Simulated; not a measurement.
## SnBi3 under changes of volume

One of the cells (30.873 Å³/atom); the others are scaled copies at fixed shape and fractional positions:

```
Bi Sn
1.0
     0.00000    3.95249    3.95249
     3.95249    0.00000    3.95249
     3.95249    3.95249    0.00000
Bi Sn
3 1
Direct
  0.50000 0.50000 0.50000
  0.75000 0.75000 0.75000
  0.25000 0.25000 0.25000
  0.00000 0.00000 0.00000
```

The cell comes from a database or a generator and needn't be the stable form of this composition.

- Program: an electronic-structure code
- Functional: PBE
- Potentials or basis: built-in PAW
- Cutoff: 420 eV (not typed: the program's choice for these potentials)
- k mesh: 6 × 6 × 6
- Occupations: fermi-dirac, width 0.05 eV
- Spin: no spin polarisation

| volume (Å³/atom) | energy over the lowest point (meV/atom) | pressure (GPa) |
| --- | --- | --- |
| 29.021 | 31.13 | 4.3 |
| 29.638 | 16.71 | 3.0 |
| 30.256 | ? | ? |
| 30.873 | 1.53 | 0.8 |
| 31.491 | 0.00 | -0.2 |
| 32.108 | 2.16 | -1.0 |
| 32.726 | 7.68 | -1.9 |

Task: What does the run at 30.256 Å³/atom give?

Result: Energy over the lowest point 6.97 meV/atom; pressure 1.9 GPa.

Worked out: A Birch-Murnaghan fit of order 3 (a polynomial in V^(-2/3)) to the other rows has its minimum at 31.43 Å³/atom with B0 = V·E''(V) = 49 GPa and B' = 3.2. It gives 6.96 meV/atom at 30.256 Å³/atom, against the run's 6.97, and -dE/dV = 2.0 GPa, against 1.9.

Energies are extrapolated to zero smearing.

Timing: 7 timed runs behind this (PBE single point; inputs of 4 atoms) needed 1.6 to 2.3 s of wall time each (median 1.7 s), on 2 threads of Arm Neoverse V2. Launch command: `dft run input.yaml --threads 2 --pin off --max-ram 5120MiB --backend cpu --events-out ev --progress --plain --runs-dir out`. The hosts were shared with other jobs. The program was a development build.
